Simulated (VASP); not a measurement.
Write the native input for VASP 6.6.1 that does the following.

```
Task                    : density of states
Functional              : PBE
Potentials or basis     : VASP PAW PBE potentials, release 64 (Lu, N)
Cutoff                  : 520 eV
k mesh                  : 16 × 16 × 16
Occupations             : gaussian, width 0.1 eV
Spin                    : no spin polarisation
Dipole correction       : no
k mesh for the DOS      : 24 × 24 × 24
Occupations for the DOS : tetrahedron
Further INCAR settings  : ALGO = Normal; EDIFF = 1e-06
```

Crystal: LuN.

```xyz
2
Lattice="0.0000 2.3810 2.3810 2.3810 0.0000 2.3810 2.3810 2.3810 0.0000" Properties=species:S:1:pos:R:3 pbc="T T T"
Lu    0.0000    0.0000    0.0000
N     2.3810    2.3810    2.3810
```

These files were run (other wordings do the same):

POSCAR

```
LuN
1.0
    0.0000000000      2.3810096109      2.3810096109
    2.3810096109      0.0000000000      2.3810096109
    2.3810096109      2.3810096109      0.0000000000
Lu N
1 1
Direct
    0.0000000000      0.0000000000      0.0000000000
    0.5000000000      0.5000000000      0.5000000000
```

INCAR.step1

```
  PREC = Accurate
  ENCUT = 520
  EDIFF = 1E-6
  ISMEAR = 0
  SIGMA = 0.1
  LREAL = F
  LASPH = T
  NELM = 80
  ALGO = Normal
  ISIF = 2
  LWAVE = F
  LCHARG = T
  GGA = PE
  NBANDS = 22
```

KPOINTS.step1

```
Automatic mesh
0
Gamma
  16 16 16
```

INCAR.step2

```
  PREC = Accurate
  ENCUT = 520
  EDIFF = 1E-6
  ISMEAR = -5
  SIGMA = 0.1
  LREAL = F
  LASPH = T
  NELM = 80
  ALGO = Normal
  ISIF = 2
  LWAVE = F
  LCHARG = F
  GGA = PE
  LORBIT = 10
  NEDOS = 2001
  ICHARG = 11
```

KPOINTS.step2

```
Automatic mesh
0
Gamma
  24 24 24
```

Potentials or basis: VASP PAW PBE potentials, release 64 (Lu, N).

Run with:

```console
$ cat potpaw_PBE.64/Lu/POTCAR potpaw_PBE.64/N/POTCAR > POTCAR
$ cp INCAR.step1 INCAR
$ cp KPOINTS.step1 KPOINTS
$ mpirun -np 1 vasp_std > vasp.out
$ cp INCAR.step2 INCAR
$ cp KPOINTS.step2 KPOINTS
$ mpirun -np 1 vasp_std > vasp.out
```

Results of the run:

The valence electrons inside the program's atomic spheres are Lu 23.39; N 3.68.

Run time: 3.3 min on 1 thread of Intel(R) Xeon(R) Platinum 8488C (Sapphire Rapids) (shared host), peak memory 0.35 GiB.
